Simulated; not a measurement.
Mo2N:

```
CELL_PARAMETERS angstrom
-2.10000 2.10000 4.00000
2.10000 -2.10000 4.00000
2.10000 2.10000 -4.00000
ATOMIC_POSITIONS crystal
Mo 0.74200 0.74200 0.00000
Mo 0.49200 0.99200 0.50000
Mo 0.00800 0.50800 0.50000
Mo 0.25800 0.25800 0.00000
N 0.75000 0.25000 0.50000
N 0.00000 0.00000 0.00000
```

Base run:

```yaml
Program: an electronic-structure code
Functional: PBE
Potentials_or_basis: built-in PAW
Cutoff: "420 eV (not typed: the program's choice for these potentials)"
k_mesh: 12 × 12 × 12
Occupations: fermi-dirac, width 0.05 eV
Spin: no spin polarisation
```

Its results: band gap on the k mesh none (metal or under the smearing width); pressure 10.6 GPa; largest force 0.399 eV/Å.

Problem. The run is repeated on the same cell with these changes: functional from PBE to r2SCAN; cutoff from 420 eV (not typed: the program's choice for these potentials) to 500 eV (not typed: the program's choice for these potentials); k mesh from 12 × 12 × 12 to 9 × 9 × 9. What comes out?

Solution. Band gap on the k mesh none (metal or under the smearing width); pressure 7.7 GPa; largest force 0.524 eV/Å.

Several settings changed at once, so the effect can't be laid on one alone.

Caveats: the PAW data sets come from PBE, with cores solved anew for the run's functional, which leaves a small shift of forces and pressure (some runs).

Wall times with 6 atoms in the input: PBE single point, 12 s; r2SCAN band structure, 31 s. They ran on 2 threads of Arm Neoverse V1. Launch command: `dft run input.yaml --threads 2 --pin off --max-ram 5632MiB --backend cpu --events-out ev --progress --plain --runs-dir out`. This isn't a like-for-like benchmark. The hosts were shared, so the times are rough. The program was a development build.
